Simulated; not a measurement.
Wanted: the native input for a run.

```yaml
Task: single point
Functional: PBEsol
Potentials_or_basis: built-in PAW
Cutoff: "420 eV (not typed: the program's choice for these potentials)"
k_mesh: 10 × 10 × 10
Occupations: fermi-dirac, width 0.05 eV
Spin: collinear spin, ferromagnetic start
Starting_moments: "[0.0, 3.0, 0.0, 0.0] μB"
```

The system is CrAgO2.

```xyz
4
Lattice="1.4925 0.8617 6.1700 -1.4925 0.8617 6.1700 0.0000 -1.7234 6.1700" Properties=species:S:1:pos:R:3 pbc="T T T"
Ag    0.0598   -0.0151   -0.0254
Cr   -0.0068   -0.0278    9.2422
O    -0.0202   -0.0054   16.4364
O    -0.0076    0.0053    2.0403
```

The cell isn't the ideal one: atoms moved at random, drawn with an rms of 0.05 Å.

One way to write it, as run:

input.yaml

```yaml
crystal:
  lattice:
    - [1.4925, 0.8616952768, 6.17]
    - [-1.4925, 0.8616952768, 6.17]
    - [0.0, -1.7233905535, 6.17]
  atoms:
    - { symbol: Ag, position: [0.015737, -0.02432, 0.00447] }
    - { symbol: Cr, position: [0.491666, 0.496212, 0.510046], spin: 3.0 }
    - { symbol: O, position: [0.880167, 0.893708, 0.890052] }
    - { symbol: O, position: [0.108709, 0.113808, 0.108167] }
hamiltonian:
  xc: pbesol
  pseudopotentials: { kind: paw }
magnetization:
  spin_polarized: true
kpoints:
  mp_grid: { grid: [10, 10, 10] }
scf:
  occupations: { method: fermi_dirac, width: 0.05 }
output:
  forces: true
  stress: true
  eigenvalues: true
```

Potentials or basis: built-in PAW.

The run is started by

```bash
$ dft run input.yaml --threads 2 --pin off --max-ram 5632MiB --backend cpu --events-out ev --progress --plain --runs-dir out
```

Results of the run:

| Property | Result |
| --- | --- |
| Pressure | -3.7 GPa |
| Largest force | 1.037 eV/Å |
| Band gap on the k mesh | 0.57 eV, indirect (least direct gap 0.82 eV) |
| Net moment | 3.00 μB per cell |
| Absolute moment | 3.08 μB per cell |
| Site moments | Ag +0.01; Cr +2.38; O +0.00, -0.00 μB |

Caveat: the pressure holds a Pulay correction of +0.6 GPa for the finite cutoff; a cell with one magnetic atom can't hold antiferromagnetic order, which such compounds often take; the PAW data sets come from PBE, with cores solved anew for the run's functional, which leaves a small shift of forces and pressure.

Run time: 58 s on 2 threads of Intel(R) Xeon(R) 6975P-C (Granite Rapids), with other jobs on the host, peak memory 1.2 GiB.
